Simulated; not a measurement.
input.yaml

```yaml
crystal:
  lattice:
    - [3.9073988795, 0.0, 0.0]
    - [0.0, 3.9073988795, 0.0]
    - [0.0, 0.0, 6.9572141782]
  atoms:
    - { symbol: Ca, position: [0.5, 0.0, 0.1930368902] }
    - { symbol: Ca, position: [0.0, 0.5, 0.8069631098] }
    - { symbol: Cl, position: [0.5, 0.0, 0.6458072041] }
    - { symbol: Cl, position: [0.0, 0.5, 0.3541927959] }
    - { symbol: F, position: [0.0, 0.0, 0.0] }
    - { symbol: F, position: [0.5, 0.5, 0.0] }
basis:
  ecutwfc: 500
kpoints:
  mp_grid: { grid: [6, 6, 4] }
hamiltonian:
  xc: r2scan
scf:
  occupations: { method: gaussian, width: 0.02 }
output:
  forces: false
  stress: false
  eigenvalues: true
  eigenstates:
    kpoints:
      - [0.135417, 0.135417, 0.0]
      - [0.147854637, 0.135417, 0.0]
      - [0.122979363, 0.135417, 0.0]
      - [0.135417, 0.147854637, 0.0]
      - [0.135417, 0.122979363, 0.0]
      - [0.135417, 0.135417, 0.022145501]
      - [0.135417, 0.135417, -0.022145501]
      - [0.144211737, 0.144211737, 0.0]
      - [0.126622263, 0.126622263, 0.0]
      - [0.144211737, 0.135417, 0.015659234]
      - [0.126622263, 0.135417, -0.015659234]
      - [0.135417, 0.144211737, 0.015659234]
      - [0.135417, 0.126622263, -0.015659234]
      - [0.142597873, 0.142597873, 0.012785711]
      - [0.128236127, 0.128236127, -0.012785711]
      - [0.0, 0.0, 0.0]
      - [0.012437637, 0.0, 0.0]
      - [-0.012437637, 0.0, 0.0]
      - [0.0, 0.012437637, 0.0]
      - [0.0, -0.012437637, 0.0]
      - [0.0, 0.0, 0.022145501]
      - [0.0, 0.0, -0.022145501]
      - [0.008794737, 0.008794737, 0.0]
      - [-0.008794737, -0.008794737, 0.0]
      - [0.008794737, 0.0, 0.015659234]
      - [-0.008794737, 0.0, -0.015659234]
      - [0.0, 0.008794737, 0.015659234]
      - [0.0, -0.008794737, -0.015659234]
      - [0.007180873, 0.007180873, 0.012785711]
      - [-0.007180873, -0.007180873, -0.012785711]
    e_range: [-7.77534, 7.77534]
checkpoint:
  read: start.run
  write: ck
  compress: false
  write_wavefunctions: false
  write_every: 100000
```

Run as
```bash
dft run input.yaml --threads 1 --pin off --max-ram 2560MiB --backend cpu --events-out ev --progress --plain --runs-dir out
```

The calculation used an electronic-structure code, DFT r2SCAN, scalar-relativistic, plane waves, PAW.

Part of what the program printed, abridged:

```
Pseudopotentials: kind: paw
Pseudopotential: Ca, paw, valence charge 10, recommended cutoff 500 eV (meta_gga)
Pseudopotential: Cl, paw, valence charge 7, recommended cutoff 500 eV (meta_gga)
Pseudopotential: F, paw, valence charge 7, recommended cutoff 500 eV (meta_gga)
Functional definition: r2SCAN
Crystal: 6 atoms, lattice volume = 106.221 Å³
Basis set: ecut = 500 eV, 2689 PW (Γ), exchange–correlation on 120×120×216 points (64 copies of the dense FFT grid, shifted against one another)
Bands: 30, of which v1, the nominal top of the filled ones, is band 24 counted from 1 (23 counted from 0)
Symmetry: 16 space group operations
Space group: P4/nmm (ITA 129), of the structure as read, at distance tolerance 4.7e-5 Å
k-points: 30 of 144
Initial density: read from a saved state, or passed on in memory by an earlier SCF of this step, an earlier step, the calling program or the single point that the run made first
Stability of the state it starts from, as read at its close in the unpolarized treatment: not read negative (Ritz values of 1 − χ₀K, real part plus size of imaginary part, from 1.0 to 1.2, by its mixing steps under the symmetry group of the SCF that read it)
Initial wavefunctions: pseudopotential atomic-orbital guess
Functional: x = r2scan, c = r2scan; τ floored in thin density (d = 2e-4 eV/Å³)
SCF iter   1: F=—  HF=-7445.192324 eV  |F-HF|=—  |Δ(HF+E_count)|=         —  Δρ=2.89e-6  dr2=8.81e-9  dr2_τ=5.87e-10  ethr=2.52e-8  ⟨swp⟩=3.8  Hψ=7820  notcnv=0
SCF iter   2: F=-7445.192325 eV  HF=-7445.192325 eV  |F-HF|=7.62e-10  |Δ(HF+E_count)|=   9.89e-7  Δρ=1.26e-6  dr2=1.15e-9  dr2_τ=1.67e-10  ethr=1.83e-11  ⟨swp⟩=4.7  Hψ=2826  notcnv=0
SCF 1 converged in 2 iterations: F = -7445.192325 eV  dr2 = 1.15e-9
SCF converged after 2 iterations
Free energy (F): -7445.192325 eV
Harris-Foulkes:  -7445.192325 eV  (|F-HF|=7.62e-10)
Internal energy: -7445.192325 eV  (E = F + TS)
E sigma→0 (E₀):  -7445.192325 eV
Fermi energy:    7.194210 eV
--- Per-component energies (eV) ---
  E_band       = -386.590387
  E_kinetic    = 1295.360435
  E_local      = -3317.326846  (includes V_loc(G=0)·N_el)
  E_nonlocal   = 327.415717
  E_hartree    = 1199.536354
  E_xc         = -643.666984
  E_vxc        = -893.996718  (∫ρ·V_xc dr)
  E_paw        = -3466.474427  (= ΣΔE_a)
  E_vpaw       = -251.642496  (= ΣTr[D̂ρ^β])
  E_aug_tail   = 0.002132  (compensation charges beyond the density's cutoff)
  E_vtau       = 54.524012  (kinetic-family band-sum trace: ∫τ·v_τ [+ j·A + Jᵃ·Aᵃ] dr)
  E_ewald      = -2839.261778
  E_core_change = -0.776927  (= ΣΔE_core)
  E_smearing   =  0.000000  (= −TS)
--- Band table (eV; the first three rows and the last of 30) ---
  k-point 0: bands = ["-35.4526", "-35.4319", "-18.7980", "-18.0881", "-15.5598", "-15.5598", "-15.5348", "-15.5089", "-15.5089", "-15.2525", "-9.4478", "-8.8788", "0.5194", "0.5194", "0.5727", "1.1378", "1.9994", "1.9994", "2.4818", "3.0504", "3.0504", "4.0233", "4.0233", "4.0354", "10.3332", "11.0961", "11.1913", "11.7175", "11.8345", "12.0954"]
  k-point 1: bands = ["-35.4524", "-35.4321", "-18.7980", "-18.0881", "-15.5593", "-15.5593", "-15.5445", "-15.5095", "-15.5095", "-15.2418", "-9.4605", "-8.8633", "0.5055", "0.5188", "0.5188", "1.1365", "1.9823", "1.9823", "2.6825", "3.0860", "3.0860", "3.8105", "4.0094", "4.0094", "10.4999", "11.4737", "11.5133", "11.5860", "11.7541", "12.1928"]
  k-point 2: bands = ["-35.4523", "-35.4322", "-18.7981", "-18.0881", "-15.5587", "-15.5587", "-15.5536", "-15.5101", "-15.5101", "-15.2317", "-9.4725", "-8.8484", "0.4437", "0.5182", "0.5182", "1.1352", "1.9661", "1.9661", "3.0005", "3.1218", "3.1218", "3.4667", "3.9946", "3.9946", "10.8056", "11.2036", "11.7950", "11.8001", "12.1087", "12.1376"]
  k-point 29: bands = ["-35.4281", "-35.4281", "-18.6304", "-18.6304", "-15.5888", "-15.5888", "-15.5764", "-15.5764", "-15.1868", "-15.1868", "-8.9708", "-8.9708", "0.1230", "0.1230", "1.0758", "1.0758", "2.1190", "2.1190", "2.1434", "2.1434", "3.2918", "3.2918", "3.3766", "3.3766", "12.2491", "12.2491", "12.3452", "12.3452", "12.5562", "12.5562"]
```

The calculation finished and met its thresholds.

The run starts from the saved density of an earlier one, so iterations and time are fewer than from atoms.

Run time: the run behind this (6 atoms in its input, 2 SCF iterations) needed 18 s on one thread (processor not recorded). The program was a development build.
